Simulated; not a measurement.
## Ba₂Cd (I4/mmm): electronic heat capacity and spin susceptibility from the density of states

These are results of DFT r2SCAN, scalar-relativistic, plane waves, PAW, not measurements.

Plane waves to 500 eV, a k mesh through Γ of 14×14×14 on the computed 3-atom cell and Gaussian smearing (0.10 eV); no spin polarisation.

Relaxed cell: I4/mmm, a = 4.294 Å, b = 4.294 Å, c = 15.418 Å, α = 90.00°, β = 90.00°, γ = 90.00°, 3 atoms in the primitive cell. Whether it is the stable form of this composition wasn't checked.

The density of states at the Fermi level is 3.164 states/eV in the cell of 3 atoms (1 formula unit; both spins, tetrahedra on a 21×21×21 mesh).

Task: What Sommerfeld coefficient and Pauli susceptibility does this give?

Result: Per formula unit N(E_F) = 3.164 states/eV. γ = (π²/3) k_B² N(E_F) N_A = 2.357 mJ/(mol K²) per state/eV, so γ = 7.5 mJ/(mol K²), a mole of formula units. χ_P = μ_B² N(E_F) N_A = 3.23×10⁻⁵ emu/mol per state/eV gives 10.2×10⁻⁵ emu/mol. This is the bare band result: a measured γ of the same phase is as a rule larger by a factor 1 + λ from phonons and spin fluctuations, the spin part of χ is larger by the Stoner factor, and a measured χ also holds orbital and core terms. N(E_F) at one energy is sensitive to the mesh where the density of states has sharp peaks.

Spin-orbit coupling is left out, which matters for the bands of heavy elements.

Run time: a run of the r2SCAN single point behind this (3 atoms in its input) took 6.1 min of wall time on one thread of Arm Neoverse V1, with a peak memory of 2.3 GiB. Command: `dft run input.yaml --threads 1 --pin off --max-ram 2560MiB --backend cpu --events-out ev --progress --plain --runs-dir out`. The host was shared, so the time is rough. The program was a development build.
